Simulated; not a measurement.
A plane-wave DFT run (scalar-relativistic PAW potentials unless the input names others): input and command.

```yaml
crystal:
  lattice:
    - [-1.3827633523, 2.7655267045, 2.7655267045]
    - [2.7655267045, -1.3827633523, 2.7655267045]
    - [2.7655267045, 2.7655267045, -1.3827633523]
  atoms:
    - { symbol: K, position: [0.0, 0.0, 0.0] }
    - { symbol: Br, position: [0.5, 0.5, 0.5] }
basis:
  ecutwfc: 500
kpoints:
  mp_grid: { grid: [8, 8, 8] }
hamiltonian:
  xc: pbe96
scf:
  occupations: { method: gaussian, width: 0.05 }
  max_iter: 50
output:
  forces: true
  eigenvalues: true
  stress: true
```

```bash
dft run input.yaml --threads 1 --pin off --max-ram 1228MiB --backend cpu --events-out ev --progress --plain --runs-dir out
```

Problem. What is wrong with this input?

Solution. The program refuses it, because of an unknown functional (hamiltonian.xc: "r2scan" → "pbe96"). With the sound run's settings it is accepted.

Abridged log:
```
Error: YAML parse error: error: line 14 column 7: hamiltonian.xc: unknown variant `pbe96`, expected one of `lda`, `lda-pw`, `pw92`, `pbe`, `pbesol`, `rpbe`, `revpbe`, `blyp`, `pbe0`, `revpbe0`, `b3lyp`, `b3lyp5`, `hse06`, `wpbeh`, `hiss`, `lc_wpbe`, `cam_b3lyp`, `hf`, `r2scan`, `r2scanh`, `r2scan0`, `r2scan50`
  --> <input>:14:7
   |
12 |   mp_grid: { grid: [8, 8, 8] }
13 | hamiltonian:
14 |   xc: pbe96
   |       ^ hamiltonian.xc: unknown variant `pbe96`, expected one of `lda`, `lda-pw`, `pw92`, `pbe`, `pbesol`, `rpbe`, `revpbe`, `blyp`, `pbe0`, `revpbe0`, `b3lyp`, `b3lyp5`, `hse06`, `wpbeh`, `hiss`, `lc_wpbe`, `cam_b3lyp`, `hf`, `r2scan`, `r2scanh`, `r2scan0`, `r2scan50`
15 | scf:
16 |   occupations: { method: gaussian, width: 0.05 }
   |
```